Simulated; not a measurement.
A crystal relaxed with r2SCAN in a plane-wave code has space group C2/c (No. 15) and a = 6.822 Å, b = 7.712 Å, c = 7.496 Å, β = 116.1°.

```
atom  site       x       y       z
  Xx    4d  0.2500  0.2500  0.5000
   H    8f  0.4122  0.0415  0.7944
   S    4e  0.5000  0.5898  0.7500
   O    8f  0.4821  0.6984  0.9032
   O    8f  0.8025  0.9772  0.6591
   O    4e  0.5000  0.1163  0.7500
```

The r2SCAN gap is direct at Γ: 5.25 eV. HSE06 gives a direct gap of 6.63 eV at Γ. With PBE the gap is 4.61 eV and direct, at Γ. Meshes: r2SCAN 6×6×4, HSE06 4×4×2, PBE 6×6×4. r2SCAN's ε∞ is 2.8, 2.6 and 2.6 along x, y and z.

Q: Which element is Xx?
A. Mg
B. Zn
C. Hg
D. Cd

A: B. Xx is Zn: ZnSO5H2 (C2/c) from a database structure. Zn is surrounded by 6 O at 2.05–2.16 Å; H is surrounded by 1 O at 0.99 Å; S is surrounded by 4 O at 1.47–1.49 Å; O is surrounded by 1 S at 1.47 Å and 1 Zn at 2.05 Å; O is surrounded by 1 S at 1.49 Å and 1 Zn at 2.06 Å; O is surrounded by 2 H at 0.99 Å and 2 Zn at 2.16 Å.

(Simulation; spin polarisation is off.)

The meshes of the hybrids are coarse, so their gaps aren't converged to the digits shown.

For a response run the program warns that the ground state's bands aren't all converged, so ε∞ carries an extra error.

Run times: 7 timed runs behind this (inputs of 18 atoms) took 4 to 53 s of wall time each (median 38 s), on one NVIDIA H100 GPU, with 4 threads of AMD EPYC 7R13 (Zen 3). Of these: r2SCAN single point, 4 s; PBE band structure, 7.5 s; r2SCAN relaxation, 38 s; PBE relaxation, 43 s. Each time covers all that its run computed. The hosts were shared with other jobs. The program was a development build.
